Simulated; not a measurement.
Here is a calculation.

input.yaml

```yaml
crystal:
  lattice:
    - [2.97732247, 0.0, 0.0]
    - [0.0, 2.97732247, 0.0]
    - [0.0, 0.0, 2.97732247]
  atoms:
    - { symbol: Rh, position: [0.5, 0.5, 0.5] }
    - { symbol: Al, position: [0.0, 0.0, 0.0] }
hamiltonian:
  xc: pbe
  pseudopotentials: { kind: paw }
kpoints:
  mp_grid: { grid: [9, 9, 9] }
scf:
  occupations: { method: gaussian, width: 0.026 }
output:
  forces: true
  stress: true
  eigenvalues: true
  write_density: true
  write_potential: true
  elf: true
  volumetric_format: npy
```

Potentials or basis: built-in PAW.

The run is started by

```sh
$ dft run input.yaml --threads 2 --pin off --max-ram 5632MiB --backend cpu --events-out ev --progress --plain --runs-dir out
```

(1) What does it give for the band gap on the k mesh?

(2) Predict the pressure.

Answers

(1) none (metal or under the smearing width).

(2) 4.8 GPa.

The PBE single point behind this (2 atoms in its input) took 0.82 s (wall time) on 2 threads of Arm Neoverse V1, with a peak memory of 0.27 GiB. The host was shared, so the time is rough. The program was a development build.
